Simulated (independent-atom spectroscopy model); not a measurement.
Simulated for a thin specimen: atoms × partial cross section (first Born approximation, Dirac-Hartree-Slater continuum), single scattering, no white lines or giant resonances. Listed are K, p, d and f edges from 35 to 3200 eV; where a pair is split by more than 0.35 of the window only the lower edge is given, and overlap of windows is ignored. Conditions: 80 keV beam, collection semi-angle 20 mrad, window 50 eV.

Question: Which composition gives this spectrum?

| edge (eV) | relative intensity |
| --- | --- |
| 112 | 67.1 |
| 162 | 100.0 |
| 532 | 10.5 |
| 2472 | 0.033 |

In this model the signal per atom, relative to the largest, is 0.671 for the peak at 112, 1.00 for the peak at 162, 0.0262 for the peak at 532.

A. Be₂SO₅
B. BeSO₄
C. Be₂S₃O₄
D. Be₂SO₃

Answer: B. Assignments: 112 Be K, 162 S L2,3, 532 O K, 2472 S K. Intensity over signal per atom gives Be 67.1/0.671 ≈ 100, S 100.0/1.00 ≈ 100, O 10.5/0.0262 ≈ 400, in the ratio 1 : 1 : 4.
